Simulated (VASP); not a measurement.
Write the native input for VASP 6.6.1 that does the following.

| Item | Value |
| --- | --- |
| Task | single point |
| Functional | PBEsol |
| Potentials or basis | VASP PAW PBE potentials, release 64 (Ba_sv, O) |
| Cutoff | 700 eV |
| k mesh | 9 × 9 × 4 |
| Occupations | gaussian, width 0.02 eV |
| Spin | no spin polarisation |
| Further INCAR settings | ALGO = Fast; EDIFF = 1e-06 |

The structure of BaO lies in POSCAR:

```
BaO
1.0
    3.7825600000      0.0000000000      0.0000000000
   -1.8912800000      3.2757900000      0.0000000000
    0.0000000000      0.0000000000      6.5830600000
Ba O
2 2
Direct
    0.3333300000      0.6666700000      0.2500000000
    0.6666700000      0.3333300000      0.7500000000
    0.0000000000      0.0000000000      0.5000000000
    0.0000000000      0.0000000000      0.0000000000
```

The cell comes from a database or a generator and needn't be the stable form of this composition.

The input as run:

INCAR

```
  PREC = Accurate
  ENCUT = 700
  EDIFF = 1E-6
  ISMEAR = 0
  SIGMA = 0.02
  LREAL = F
  LASPH = T
  NELM = 80
  ALGO = Fast
  ISIF = 2
  LWAVE = F
  LCHARG = F
  GGA = PS
```

KPOINTS

```
Automatic mesh
0
Gamma
  9 9 4
```

Potentials or basis: VASP PAW PBE potentials, release 64 (Ba_sv, O).

Launch:

```sh
$ cat potpaw_PBE.64/Ba_sv/POTCAR potpaw_PBE.64/O/POTCAR > POTCAR
$ mpirun -np 1 vasp_std > vasp.out
```

It gave:

The pressure is 0.0 GPa and the band gap on the k mesh is 2.34 eV, indirect (least direct gap 2.41 eV).

Caveat: the PAW data sets were made with another functional, which shifts forces and pressure a little; spin-orbit coupling is left out, which moves the levels of the heavy elements; an odd mesh through Γ misses points on the zone boundary, where band edges often lie.

It took 3.1 min on 1 thread of AMD EPYC 9R45 (Zen 5) (shared host), peak memory 0.34 GiB.
